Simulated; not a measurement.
# Gd: the effect of fixed moment

Gd:

```
Gd
1.0
    -2.02500    2.02500    2.02500
     2.02500   -2.02500    2.02500
     2.02500    2.02500   -2.02500
Gd
1
Cartesian
  0.0000 0.0000 0.0000
```

This isn't the form of Gd at room conditions, which is hcp.

Alike in all runs:

| Property | Result |
| --- | --- |
| Program | unnamed code |
| Task | single point |
| Functional | PBE |
| Potentials or basis | built-in PAW |
| Cutoff | 420 eV (not typed: the program's choice for these potentials) |
| k mesh | 8 × 8 × 8 |
| Occupations | fermi-dirac, width 0.05 eV |

```tsv
fixed moment	spin	starting moments	energy over the lowest run (meV/atom)	pressure (GPa)
0	collinear spin, program default start	-	7297.9	-2.3
1.8	collinear spin, ferromagnetic start	[1.8] μB	4737.3	1.4
3.5	collinear spin, ferromagnetic start	[3.5] μB	2818.2	3.2
5.2	collinear spin, ferromagnetic start	[5.2] μB	648.7	3.3
7	collinear spin, ferromagnetic start	[7.0] μB	0.0	0.3
8.8	collinear spin, ferromagnetic start	[8.8] μB	117.5	2.3
10.5	collinear spin, ferromagnetic start	[10.5] μB	?	?
14	collinear spin, ferromagnetic start	[14.0] μB	44735.9	9.9
```

Q: What does the run with fixed moment 10.5 give?

A: Energy over the lowest run 6233.9 meV/atom; pressure 1.8 GPa.

Worked out: A parabola through the other rows of the energy over the lowest run, of slope 6070 meV/atom per unit of fixed moment there, gives 14997.3 meV/atom, against the run's 6233.9. The pressure follows no smooth curve through the other rows.

Caveats: the total moment is fixed, so each spin has its own Fermi level; the thresholds are loose for stress.

Cost: 8 timed runs behind this (PBE single point) needed 1 to 2.4 s of wall time each (median 1.3 s), on 2 threads of Arm Neoverse V2. Launch command: `dft run input.yaml --threads 2 --pin off --max-ram 5632MiB --backend cpu --events-out ev --progress --plain --runs-dir out`. The hosts were shared, so the times are rough. The program was a development build.
